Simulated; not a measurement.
# Te2Pd (Merenskyite) under changes of volume

One of the cells (24.111 Å³/atom); the others are scaled copies at fixed shape and fractional positions:

```
Te Pd
1.0
     4.03650    0.00000    0.00000
    -2.01825    3.49571    0.00000
     0.00000    0.00000    5.12620
Te Pd
2 1
Direct
  0.66667 0.33333 0.75000
  0.33333 0.66667 0.25000
  0.00000 0.00000 0.00000
```

* Program: an electronic-structure code
* Functional: LDA
* Potentials or basis: built-in PAW
* Cutoff: 420 eV (not typed: the program's choice for these potentials)
* k mesh: 8 × 8 × 5
* Occupations: fermi-dirac, width 0.05 eV
* Spin: no spin polarisation

| volume (Å³/atom) | energy over the lowest point (meV/atom) | pressure (GPa) | largest force (eV/Å) |
| --- | --- | --- | --- |
| 22.664 | ? | ? | ? |
| 23.147 | 15.03 | 4.8 | 0.975 |
| 23.629 | 4.12 | 2.4 | 0.758 |
| 24.111 | 0.00 | 0.3 | 0.559 |
| 24.593 | 1.90 | -1.6 | 0.378 |
| 25.075 | 9.16 | -3.2 | 0.212 |
| 25.558 | 21.18 | -4.7 | 0.060 |

Problem. What does the run at 22.664 Å³/atom give?

Solution. Energy over the lowest point 33.55 meV/atom; pressure 7.5 GPa; largest force 1.214 eV/Å.

Worked out: A Birch-Murnaghan fit of order 3 (a polynomial in V^(-2/3)) to the other rows has its minimum at 24.19 Å³/atom with B0 = V·E''(V) = 98 GPa and B' = 5.0 at fixed shape and positions, which overstates the stiffness. It gives 33.64 meV/atom at 22.664 Å³/atom, against the run's 33.55, and -dE/dV = 7.6 GPa, against 7.5.

Energies are extrapolated to zero smearing.

Caveats: the cell's inner coordinates are idealised or old, which leaves forces on the atoms; the PAW data sets come from PBE, with cores solved anew for the run's functional, which leaves a small shift of forces and pressure.

Timing: 7 timed runs behind this (LDA single point; inputs of 3 atoms) took 2.9 to 4.1 s of wall time each (median 3.1 s), on one thread of Intel Xeon at 2.3 GHz. Launch command: `dft run input.yaml --threads 1 --pin off --max-ram 3584MiB --backend cpu --events-out ev --progress --plain --runs-dir out`. The hosts were shared, and the program was a development build.
